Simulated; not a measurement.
input.yaml

```yaml
crystal:
  lattice:
    - [3.4393064271, 0.0, 0.0]
    - [0.0, 3.4393064271, 0.0]
    - [0.0, 0.0, 24.6395033827]
  atoms:
    - { symbol: As, position: [0.0, 0.0, 0.3043892518] }
    - { symbol: Nb, position: [0.5, 0.5, 0.3427298031] }
    - { symbol: As, position: [0.5, 0.0, 0.4220162335] }
    - { symbol: Nb, position: [0.0, 0.5, 0.4603567848] }
    - { symbol: As, position: [0.5, 0.5, 0.5396432152] }
    - { symbol: Nb, position: [0.0, 0.0, 0.5779837665] }
    - { symbol: As, position: [0.0, 0.5, 0.6572701969] }
    - { symbol: Nb, position: [0.5, 0.0, 0.6956107482] }
basis:
  ecutwfc: 420
kpoints:
  mp_grid: { grid: [10, 10, 1] }
hamiltonian:
  xc: pbesol
scf:
  occupations: { method: gaussian, width: 0.5 }
output:
  forces: true
  stress: true
  eigenvalues: true
efield:
  axis: 3
  dipole_correction: true
  ramp_width: 0.04
```

Launched with
```bash
dft run input.yaml --threads 1 --pin off --max-ram 2560MiB --backend cpu --events-out ev --progress --plain --runs-dir out
```

Method: DFT PBEsol, scalar-relativistic, plane waves, PAW.

Part of what the program printed, abridged:

```
band count auto-derived: 70 (N_el = 112.0; filled up to band 56; 68 by the electrons, moments and atoms)
Pseudopotentials: kind: paw
Pseudopotential: As, paw, valence charge 15, recommended cutoff 420 eV (normal)
Pseudopotential: Nb, paw, valence charge 13, recommended cutoff 420 eV (normal)
Functional definition: PBEsol
Crystal: 8 atoms, lattice volume = 291.456 Å³
Basis set: ecut = 420 eV, 5671 PW (Γ), exchange–correlation on 48×48×360 points (8 copies of the dense FFT grid, shifted against one another)
Bands: 70, of which v1, the nominal top of the filled ones, is band 56 counted from 1 (55 counted from 0)
Symmetry: 4 space group operations
Space group: Pmm2 (ITA 25), of the structure as read, at distance tolerance 6.6e-5 Å
k-points: 36 of 100
Initial density: superposition of atomic densities (neutral atoms: chi_scale 0, normalization atom), corrected by the library's trained network
Initial wavefunctions: pseudopotential atomic-orbital guess
Functional: x = pbesol(κ = 0.804, μ = 0.12345679), c = pbesol(β = 0.046)
SCF iter   1: F=—  HF=-37236.912022 eV  |F-HF|=—  |Δ(HF+E_count)|=         —  Δρ=5.12e-3  dr2=5.17e-1  ethr=1.77e-3  p=0.083 e·Å  D=5.18e-2 V/Å  ΔV_dip=-1.28 eV  dr2_dipole=2.67e-1  V_vac-E_F(+/−)=3.89/5.17 eV  ⟨swp⟩=6.1  Hψ=9405  notcnv=0
efield: sawtooth ramp at fractional position 0.9800 (placed from the atoms, in the widest stretch of the axis that holds none; the zero of the levels goes with the place), width 0.0400; the density the first Hamiltonian is built on has a dipole p = 0.083 e·Å; the dipole correction subtracts the counter field D = 5.18e-2 V/Å, which shifts the + side's vacuum level by -1.28 eV against the − side's; the planar-averaged density in the ramp window peaks in size at 8.9e-5 e/Å³
SCF iter   2: F=—  HF=-37236.905245 eV  |F-HF|=—  |Δ(HF+E_count)|=   6.78e-3  Δρ=2.08e-3  dr2=5.04e-2  ethr=4.62e-4  p=0.069 e·Å  D=4.27e-2 V/Å  ΔV_dip=-1.05 eV  dr2_dipole=3.68e-3  V_vac-E_F(+/−)=4.02/5.07 eV  ⟨swp⟩=2.0  Hψ=3084  notcnv=0
SCF iter   3: F=—  HF=-37236.898374 eV  |F-HF|=—  |Δ(HF+E_count)|=   6.87e-3  Δρ=7.53e-4  dr2=5.14e-3  ethr=4.50e-5  p=0.068 e·Å  D=4.22e-2 V/Å  ΔV_dip=-1.04 eV  dr2_dipole=8.73e-6  V_vac-E_F(+/−)=4.03/5.07 eV  ⟨swp⟩=3.2  Hψ=4266  notcnv=0
SCF iter   4: F=—  HF=-37236.897553 eV  |F-HF|=—  |Δ(HF+E_count)|=   8.21e-4  Δρ=1.42e-4  dr2=1.17e-4  ethr=4.59e-6  p=0.067 e·Å  D=4.16e-2 V/Å  ΔV_dip=-1.03 eV  dr2_dipole=1.63e-7  V_vac-E_F(+/−)=4.04/5.07 eV  ⟨swp⟩=2.4  Hψ=3393  notcnv=0
SCF iter   5: F=—  HF=-37236.897565 eV  |F-HF|=—  |Δ(HF+E_count)|=   1.20e-5  Δρ=6.48e-5  dr2=3.16e-5  ethr=1.05e-7  p=0.066 e·Å  D=4.12e-2 V/Å  ΔV_dip=-1.01 eV  dr2_dipole=1.28e-6  V_vac-E_F(+/−)=4.05/5.06 eV  ⟨swp⟩=2.6  Hψ=4435  notcnv=0
SCF iter   6: F=—  HF=-37236.897669 eV  |F-HF|=—  |Δ(HF+E_count)|=   1.04e-4  Δρ=3.67e-5  dr2=8.13e-6  ethr=2.82e-8  p=0.066 e·Å  D=4.09e-2 V/Å  ΔV_dip=-1.01 eV  dr2_dipole=6.57e-8  V_vac-E_F(+/−)=4.06/5.06 eV  ⟨swp⟩=2.0  Hψ=3109  notcnv=0
SCF iter   7: F=—  HF=-37236.897672 eV  |F-HF|=—  |Δ(HF+E_count)|=   2.22e-6  Δρ=9.67e-6  dr2=8.84e-7  ethr=7.26e-9  p=0.066 e·Å  D=4.07e-2 V/Å  ΔV_dip=-1.00 eV  dr2_dipole=4.15e-8  V_vac-E_F(+/−)=4.06/5.06 eV  ⟨swp⟩=2.1  Hψ=3121  notcnv=0
SCF iter   8: F=—  HF=-37236.897672 eV  |F-HF|=—  |Δ(HF+E_count)|=   3.75e-7  Δρ=3.56e-6  dr2=1.66e-7  ethr=8.93e-11  p=0.065 e·Å  D=4.06e-2 V/Å  ΔV_dip=-1.00 eV  dr2_dipole=5.61e-9  V_vac-E_F(+/−)=4.06/5.06 eV  ⟨swp⟩=14.2  Hψ=12190  notcnv=0
SCF iter   9: F=-37236.897672 eV  HF=-37236.897672 eV  |F-HF|=9.39e-10  |Δ(HF+E_count)|=   4.62e-9  Δρ=1.32e-6  dr2=1.15e-8  ethr=8.93e-11  p=0.065 e·Å  D=4.05e-2 V/Å  ΔV_dip=-1.00 eV  dr2_dipole=5.16e-10  V_vac-E_F(+/−)=4.06/5.06 eV  ⟨swp⟩=5.6  Hψ=8367  notcnv=0
SCF 1 converged in 9 iterations: F = -37236.897672 eV  dr2 = 1.15e-8
SCF converged after 9 iterations
Free energy (F): -37236.897672 eV
Harris-Foulkes:  -37236.897672 eV  (|F-HF|=9.39e-10)
Internal energy: -37236.269113 eV  (E = F + TS)
E sigma→0 (E₀):  -37236.583393 eV
Entropy (-TS):   -0.628559 eV (-78.570 meV/atom)
Fermi energy:    5.378214 eV
Dipole field:    D = 0.040483 V/Å  (p = 0.065206 e·Å, saw-weighted, corrected)
Work function:   Φ+ = 4.0650 eV   Φ− = 5.0625 eV
Levels:          The Fermi level and band energies are counted from a zero that moves with the ramp; work functions are not
--- Per-component energies (eV) ---
  E_band       = -2173.336153
  E_kinetic    = 1993.985785
  E_local      = -122040.468994  (includes V_loc(G=0)·N_el)
  E_nonlocal   = -2183.801871
  E_hartree    = 60369.859783
  E_xc         = -1013.442206
  E_vxc        = -1168.281360  (∫ρ·V_xc dr)
  E_paw        = -19246.078369  (= ΣΔE_a)
  E_vpaw       = 485.342884  (= ΣTr[D̂ρ^β])
  E_aug_tail   = 0.000048  (compensation charges beyond the density's cutoff)
  E_efield     = 0.001320  (sawtooth field / dipole correction)
  E_vefield    = 0.155617  (∫n·V_field dr)
  E_ewald      = 44879.054841
  E_core_change = 4.620550  (= ΣΔE_core)
  E_smearing   = -0.628559  (= −TS)
--- Forces (eV/Å), atoms counted from 1 ---
  atom   1  As     0.00000000     0.00000000    -0.17776712
  atom   2  Nb     0.00000000     0.00000000     0.08401933
  atom   3  As     0.00000000     0.00000000    -0.09560221
  atom   4  Nb     0.00000000     0.00000000     0.21319320
  atom   5  As     0.00000000     0.00000000    -0.12413000
  atom   6  Nb     0.00000000     0.00000000     0.30579489
  atom   7  As     0.00000000     0.00000000     0.85254292
  atom   8  Nb     0.00000000     0.00000000    -1.05809717
--- Stress (GPa, compression-positive) ---
       -1.882598       0.000000       0.000000
        0.000000      -1.475718       0.000000
        0.000000       0.000000      -0.452282
  P = ⅓ Tr σ = -1.2702 GPa (-12.702 kbar)
--- Band table (eV; the first three rows and the last of 36) ---
  k-point 0: bands = ["-49.6793", "-49.5863", "-49.5632", "-49.5127", "-30.1309", "-30.1151", "-30.1120", "-30.1119", "-30.1051", "-30.0977", "-30.0811", "-30.0781", "-30.0717", "-30.0707", "-30.0486", "-30.0336", "-30.0315", "-30.0212", "-30.0162", "-29.6143", "-29.6062", "-29.6038", "-29.5942", "-29.5793", "-25.8681", "-25.8220", "-25.7264", "-25.7018", "-25.6895", "-25.6875", "-25.6778", "-25.6570", "-25.5805", "-25.5561", "-25.5427", "-25.5199", "-7.6802", "-7.0592", "-6.2613", "-5.6080", "-0.3018", "0.9262", "2.0721", "2.5144", "2.8724", "2.9025", "3.0557", "3.1437", "3.1890", "3.3007", "3.6858", "3.7637", "4.3335", "4.3698", "5.0930", "5.1219", "5.2576", "6.1817", "6.3629", "6.5505", " ...
  k-point 1: bands = ["-49.6782", "-49.5850", "-49.5618", "-49.5117", "-30.1310", "-30.1150", "-30.1138", "-30.1110", "-30.1042", "-30.0975", "-30.0811", "-30.0791", "-30.0717", "-30.0698", "-30.0487", "-30.0348", "-30.0305", "-30.0213", "-30.0158", "-29.6141", "-29.6061", "-29.6036", "-29.5952", "-29.5787", "-25.8647", "-25.8201", "-25.7474", "-25.7114", "-25.6985", "-25.6823", "-25.6779", "-25.6744", "-25.5778", "-25.5532", "-25.5493", "-25.5315", "-7.5589", "-6.9508", "-6.1815", "-5.5427", "-0.2537", "0.9061", "2.1077", "2.3272", "2.4600", "2.7488", "2.9000", "3.0571", "3.3471", "3.4485", "3.6967", "3.8727", "4.1495", "4.4199", "4.6271", "5.1730", "5.2755", "6.0528", "6.2131", "6.5088", " ...
  k-point 2: bands = ["-49.6751", "-49.5818", "-49.5582", "-49.5090", "-30.1311", "-30.1168", "-30.1151", "-30.1102", "-30.1017", "-30.0972", "-30.0818", "-30.0811", "-30.0713", "-30.0677", "-30.0488", "-30.0379", "-30.0280", "-30.0213", "-30.0150", "-29.6136", "-29.6061", "-29.6032", "-29.5977", "-29.5770", "-25.8563", "-25.8226", "-25.7948", "-25.7619", "-25.7337", "-25.6901", "-25.6729", "-25.6655", "-25.5889", "-25.5706", "-25.5456", "-25.5394", "-7.2152", "-6.6522", "-5.9671", "-5.3654", "-0.1625", "0.7511", "1.4148", "1.9578", "2.1871", "2.4128", "2.7120", "2.8128", "3.4888", "3.5821", "3.6560", "3.7469", "4.1384", "4.2496", "4.6715", "5.2968", "5.5732", "5.6465", "5.8054", "6.4340", " ...
  k-point 35: bands = ["-49.6553", "-49.5613", "-49.5379", "-49.4902", "-30.1360", "-30.1192", "-30.1153", "-30.1138", "-30.1000", "-30.0899", "-30.0846", "-30.0770", "-30.0754", "-30.0562", "-30.0524", "-30.0402", "-30.0226", "-30.0202", "-30.0096", "-29.6110", "-29.6083", "-29.6072", "-29.6016", "-29.5655", "-25.8948", "-25.8818", "-25.8729", "-25.8698", "-25.8309", "-25.8045", "-25.7249", "-25.7098", "-25.6993", "-25.6972", "-25.5849", "-25.5488", "-5.5241", "-5.4720", "-5.4602", "-4.6988", "0.3864", "0.4274", "0.5113", "0.6537", "0.7324", "1.1351", "1.7066", "1.7544", "1.8621", "2.5809", "2.6605", "4.2508", "4.4964", "4.8259", "4.8503", "6.2140", "6.2516", "6.9430", "7.4851", "7.8943", " ...
```

The run converged.

Time: 65 s on 1 thread of Intel(R) Xeon(R) Processor @ 2.70GHz, with other jobs on the host, peak memory 0.81 GiB.